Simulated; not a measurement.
The system is CrN.

```
Cr N
1.0
     2.67179    0.00000    0.00000
    -1.33589    2.31383    0.00000
     0.00000    0.00000    2.57894
Cr N
1 1
Cartesian
  1.3359 0.7713 1.2895
  0.0000 1.5426 0.0000
```

The cell comes from a database or a generator and needn't be the stable form of this composition.

Base run:

| Item | Value |
| --- | --- |
| Program | unnamed code |
| Functional | PBE |
| Potentials or basis | built-in PAW |
| Cutoff | 420 eV (not typed: the program's choice for these potentials) |
| k mesh | 10 × 10 × 9 |
| Occupations | fermi-dirac, width 0.05 eV |
| Spin | collinear spin, ferromagnetic start |
| Starting moments | [1.5, 0.0] μB |
| Fixed moment | 1.5 μB |

Its results: pressure 21.6 GPa; site moments Cr +1.31; N -0.07 μB.

After a change of settings the same cell gave: pressure 119.8 GPa; site moments Cr +2.92; N +0.68 μB. Which change was it?
A. fixed moment from 1.5 μB to 2.2 μB; moments at the start from [1.5, 0.0] to [2.2, 0.0]
B. fixed moment from 1.5 μB to 4.5 μB; moments at the start from [1.5, 0.0] to [4.5, 0.0]
C. fixed moment from 1.5 μB to 3.8 μB; moments at the start from [1.5, 0.0] to [3.8, 0.0]
D. fixed moment from 1.5 μB to 6 μB; moments at the start from [1.5, 0.0] to [6.0, 0.0]

B.

Caveats: the total moment is fixed, so each spin has its own Fermi level; a cell with one magnetic atom can't hold antiferromagnetic order, which such compounds often take; the thresholds are loose for stress; the pressure on the cell as given is tens of GPa (some runs).

Cost: 7 timed runs behind this (PBE single point; inputs of 2 atoms) took 1.5 to 2.4 s of wall time each (median 1.6 s), on 2 threads of Intel Xeon Platinum 8375C (Ice Lake). Launch command: `dft run input.yaml --threads 2 --pin off --max-ram 5632MiB --backend cpu --events-out ev --progress --plain --runs-dir out`. The hosts were shared, so the times are rough. The program was a development build.
